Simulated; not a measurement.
Bicrystals of relaxed bulk YTl (Pm-3m, 27.49 Å³/atom, gap on the mesh 0.00 eV): one grain is mirrored in the boundary plane and shifted (fractions of the plane's cell), where said the two species change places in it, close atoms are joined, tilt boundaries are opened by 0.15 Å, then atoms and the cell's height are relaxed. Energies are the mean of the cell's two boundaries over the bulk on a matched mesh; other shifts may lie lower.

These are results of an electronic-structure code, DFT PBE, scalar-relativistic, plane waves, PAW, not measurements.

Plane waves to 420 eV, a k mesh through Γ of 6×6×2 on the computed 24-atom cell and Gaussian smearing (0.10 eV); no spin polarisation.

Start (Σ3 (211), mirror on a plane, shift [0, 0], species swapped):

```
CELL_PARAMETERS angstrom
5.37767 0.00000 0.00000
0.00000 6.58628 0.00000
0.00000 0.00000 18.92881
ATOMIC_POSITIONS crystal
Y 0.00000 0.50000 0.00000
Y 0.50000 0.16667 0.08201
Y 0.00000 0.83333 0.16403
Y 0.50000 0.50000 0.24604
Y 0.00000 0.16667 0.32805
Y 0.50000 0.83333 0.41006
Tl 0.00000 0.00000 0.00000
Tl 0.50000 0.66667 0.08201
Tl 0.00000 0.33333 0.16403
Tl 0.50000 0.00000 0.24604
Tl 0.00000 0.66667 0.32805
Tl 0.50000 0.33333 0.41006
Tl 0.50000 0.16667 0.91006
Tl 0.00000 0.83333 0.82805
Tl 0.50000 0.50000 0.74604
Tl 0.00000 0.16667 0.66403
Tl 0.50000 0.83333 0.58201
Y 0.50000 0.66667 0.91006
Y 0.00000 0.33333 0.82805
Y 0.50000 0.00000 0.74604
Y 0.00000 0.66667 0.66403
Y 0.50000 0.33333 0.58201
Tl 0.00000 0.50000 0.50000
Y 0.00000 0.00000 0.50000
```

**Question.** Give the relaxed structure and its energy.

**Answer.** The free energy falls by 40 meV/atom.

```
boundary energy (mJ/m²) : 209
excess width (Å)        : 0.23
gap on the mesh (eV)    : 0
```

Relaxed structure:
```yaml
crystal:
  lattice:
    - [5.37767, 0.00000, 0.00000]
    - [0.00000, 6.58628, 0.00000]
    - [0.00000, 0.00000, 19.08251]
  atoms:
    - { symbol: Y, position: [0.00000, 0.49201, 0.99980] }
    - { symbol: Y, position: [0.50000, 0.15728, 0.07999] }
    - { symbol: Y, position: [0.00000, 0.84335, 0.16344] }
    - { symbol: Y, position: [0.50000, 0.50723, 0.24373] }
    - { symbol: Y, position: [0.00000, 0.22639, 0.32981] }
    - { symbol: Y, position: [0.50000, 0.72687, 0.41343] }
    - { symbol: Tl, position: [0.00000, 0.99198, 0.99449] }
    - { symbol: Tl, position: [0.50000, 0.65964, 0.07980] }
    - { symbol: Tl, position: [0.00000, 0.34099, 0.16354] }
    - { symbol: Tl, position: [0.50000, 0.00737, 0.24907] }
    - { symbol: Tl, position: [0.00000, 0.71917, 0.32858] }
    - { symbol: Tl, position: [0.50000, 0.21993, 0.41470] }
    - { symbol: Tl, position: [0.50000, 0.28007, 0.91470] }
    - { symbol: Tl, position: [0.00000, 0.78083, 0.82858] }
    - { symbol: Tl, position: [0.50000, 0.49263, 0.74907] }
    - { symbol: Tl, position: [0.00000, 0.15901, 0.66354] }
    - { symbol: Tl, position: [0.50000, 0.84036, 0.57980] }
    - { symbol: Y, position: [0.50000, 0.77313, 0.91343] }
    - { symbol: Y, position: [0.00000, 0.27361, 0.82981] }
    - { symbol: Y, position: [0.50000, 0.99277, 0.74373] }
    - { symbol: Y, position: [0.00000, 0.65665, 0.66344] }
    - { symbol: Y, position: [0.50000, 0.34272, 0.57999] }
    - { symbol: Tl, position: [0.00000, 0.50802, 0.49449] }
    - { symbol: Y, position: [0.00000, 0.00799, 0.49980] }
```

Spin-orbit coupling is left out, which matters for the bands of heavy elements.

Small energy differences in metals hang on the k mesh (about 10 mJ/m² or 1 to 2 meV/atom on the mesh of the relaxation).

Time: 12 min on 4 threads of Intel(R) Xeon(R) Platinum 8259CL CPU @ 2.50GHz (Skylake/Cascade Lake) (shared host), peak memory 4 GiB.